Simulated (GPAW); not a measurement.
## BaIrO3 in GPAW: convergence with k mesh

BaIrO3:

```
CELL_PARAMETERS angstrom
4.10090 0.00000 0.00000
0.00000 4.10090 0.00000
0.00000 0.00000 4.10090
ATOMIC_POSITIONS crystal
Ir 0.00000 0.00000 0.00000
Ba 0.50000 0.50000 0.50000
O 0.00000 0.00000 0.50000
O 0.00000 0.50000 0.00000
O 0.50000 0.00000 0.00000
```

Measurements of this composition are mostly on another form, of space group No. 12.

| Property | Result |
| --- | --- |
| Program | GPAW 26.7.0 |
| Task | convergence study |
| Functional | r2SCAN |
| Potentials or basis | GPAW PAW data sets (gpaw-data 1.2.1) |
| Cutoff | 800 eV |
| Basis | pw |
| k mesh | 2 × 2 × 2 |
| Occupations | fermi-dirac, width 0.05 eV |
| Spin | no spin polarisation |

These are the settings of the first run; the series varies k mesh, with any setting tied to it.

Hardware: 1 thread of Arm Neoverse V1 (shared host).

Question: The values tried are 2 × 2 × 2, 3 × 3 × 3, 4 × 4 × 4, 5 × 5 × 5, 6 × 6 × 6, 7 × 7 × 7, loosest first. From which on does the energy stay within 1 meV/atom of the tightest run that finished?

Answer: From 6 × 6 × 6 on.

```csv
k mesh,"energy less the tightest run, at zero smearing (meV/atom)",pressure (GPa),SCF cycles,CPU time (s),peak memory (GiB)
2 × 2 × 2,200.01,-1.97,11,35,0.41
3 × 3 × 3,79.29,-6.20,11,36,0.41
4 × 4 × 4,3.23,-7.69,10,74,0.43
5 × 5 × 5,6.23,-8.00,10,75,0.43
6 × 6 × 6,0.78,-8.29,11,150,0.46
7 × 7 × 7,0.00,-8.50,11,150,0.46
```

Not settled before the last step: the pressure (to 0.1 GPa). Meshes of other sizes hit other points, so gaps and Fermi surfaces needn't settle smoothly. The tightest run that finished is the yardstick and may itself not be fully converged.

Caveat, for the tightest run too: the PAW data sets were made with another functional, which shifts forces and pressure a little; an odd number of electrons without spin polarisation forces a metal; a magnetic or distorted state may lie lower. The run has no spin-orbit coupling, so splittings on Ba, Ir are missing.
